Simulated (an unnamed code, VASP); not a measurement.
# Two plane-wave programs on RbCl

```
CELL_PARAMETERS angstrom
3.74000 0.00000 0.00000
0.00000 3.74000 0.00000
0.00000 0.00000 3.74000
ATOMIC_POSITIONS crystal
Rb 0.00000 0.00000 0.00000
Cl 0.50000 0.50000 0.50000
```

Measurements of this composition are mostly on another form, of space group No. 225.

Alike in both runs: task relaxation of cell and atoms; functional PBE; k mesh 6 × 6 × 6; occupations gaussian, width 0.02 eV; no spin polarisation.

|  | VASP | unnamed code |
| --- | --- | --- |
| version | VASP 6.6.1 | unnamed code |
| potentials or method | VASP PAW PBE potentials, release 64 (Rb_sv, Cl) | scalar-relativistic, plane waves, PAW |
| plane-wave cutoff (eV) | 600 | 420 |
| valence electrons in the cell | 16 | 16 |

VASP gave:

```
gap on the k mesh at the Fermi level, each at its own relaxed structure (eV) : 4.76
relaxed volume (Å³/atom)                                                     : 32.01
relaxed cell length with the largest relative difference (Å)                 : 4.000
energy change over the relaxation (meV/atom)                                 : -85
```

Estimate the unnamed code's values.

gap on the k mesh at the Fermi level, each at its own relaxed structure (eV): 4.76; relaxed volume (Å³/atom): 32.01; relaxed cell length with the largest relative difference (Å): 4.000; energy change over the relaxation (meV/atom): -83.

Caveats: the volume moved by over 15 %; the volume moved by +22 % from the deposited cell, more than functionals usually miss. A k mesh can miss the band edges. PBE usually gives volumes a little too large and moduli too small.

Time and hardware:

|  | VASP | unnamed code |
| --- | --- | --- |
| wall time | not given | 6.9 s |
| run on | 1 core | 1 thread |
| processor | Intel Xeon Platinum 8488C (Sapphire Rapids) | Arm Neoverse V1 |
| launch command | `mpirun -np 1 vasp_std > vasp.out` | `dft run input.yaml --threads 1 --pin off --max-ram 2560MiB --backend cpu --events-out ev --progress --plain --runs-dir out` |

Each run was timed once on a shared host, so it is rough. The unnamed code's time covers its whole relaxation, of 6 steps. The unnamed code was a development build. These times show the scale of the cost.
